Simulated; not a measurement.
## What DFT gives for Sn$_{2}$Ir

```
Ir Sn
1.0
     0.00000    3.18017    3.18017
     3.18017    0.00000    3.18017
     3.18017    3.18017    0.00000
Ir Sn
1 2
Direct
  0.00000 0.00000 0.00000
  0.25000 0.25000 0.25000
  0.75000 0.75000 0.75000
```

Method: PBE, no spin polarisation; PAW, plane waves to 420 eV, 9×9×9 Γ-centred mesh, fermi-dirac occupations (width 0.1 eV), atoms fixed.

Problem. Is there a gap?

Solution. It is a metal, with about 1.4 states/eV a cell as the mean within 0.25 eV of the Fermi level, mostly Sn p (52 %) and Ir d (30 %).

Problem. Is it stable against the elements?

Solution. -0.26 eV an atom against the elements' usual phases (free molecules for gases, crystals otherwise, with no correction for O₂ or N₂), so it is bound against them; other compounds may still compete. Relaxing would lower it.

Problem. Give the Bader charges.

Solution. Bader charges in e: Sn +0.66, Ir -1.33. In the mean Sn gives up most and Ir takes most.

Problem. Describe some of the short contacts.

Solution. Ir–Sn at 2.75 Å: least valence density 0.39 e/Å³ and ELF 0.42 there. Sn–Sn at 3.18 Å: least valence density 0.20 e/Å³ and ELF 0.33 there. These are pseudo-fields; inside the PAW spheres they differ from the all-electron ones.

Problem. What does the stress say?

Solution. The pressure is 4.3 GPa (compression positive), so with the atoms held at these fractions the cell would first expand.

Origin: a database entry at a rescaled volume.

The run behind this (3 atoms in its input) took 25 s of wall time on one thread (processor not recorded). The program was a development build.
